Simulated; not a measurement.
**MnSe: a sweep of one setting**

```
Mn Se
1.0
     0.00000    2.96054    2.96054
     2.96054    0.00000    2.96054
     2.96054    2.96054    0.00000
Mn Se
1 1
Direct
  0.00000 0.00000 0.00000
  0.75000 0.75000 0.75000
```

Atom numbers follow the list: Mn1, Se2.

The cell is the one relaxed in the Materials Project (mp-2293), not relaxed further here; entries there can be hypothetical.

The magnetic state is the one reached from the start moments; no search over orders was made, so it needn't be the ground state.

Level of theory: DFT, LDA, PAW with the program's default frozen-core files, scalar-relativistic.

The runs use a Γ-centred 10×10×10 k mesh, Fermi–Dirac smearing of 0.08 eV, cutoff 420 eV, spin-polarised from start moments Mn1 4 μB; the PAW files were made with PBE, and the program remakes their frozen cores for this functional. One setting is then changed at a time.

```tsv
k mesh	free energy less the base's (meV/atom)	P (GPa)	moment (μB)
10×10×10 (base)	0.0	-4.96	4.877
3×3×3	45.9	-5.31	4.776
5×5×5	2.3	-5.14	4.846
8×8×8	-0.4	-5.01	4.870
14×14×14	0.1	-4.98	4.874
```

Run times: 5 timed runs behind this (inputs of 2 atoms) took 3.7 to 39 s of wall time each (median 11 s), on one thread (processor not recorded). Launch command of the longest: `dft run input.yaml --threads 1 --pin off --max-ram 3072MiB --backend cpu --events-out ev --progress --plain --runs-dir out`. The program was a development build.
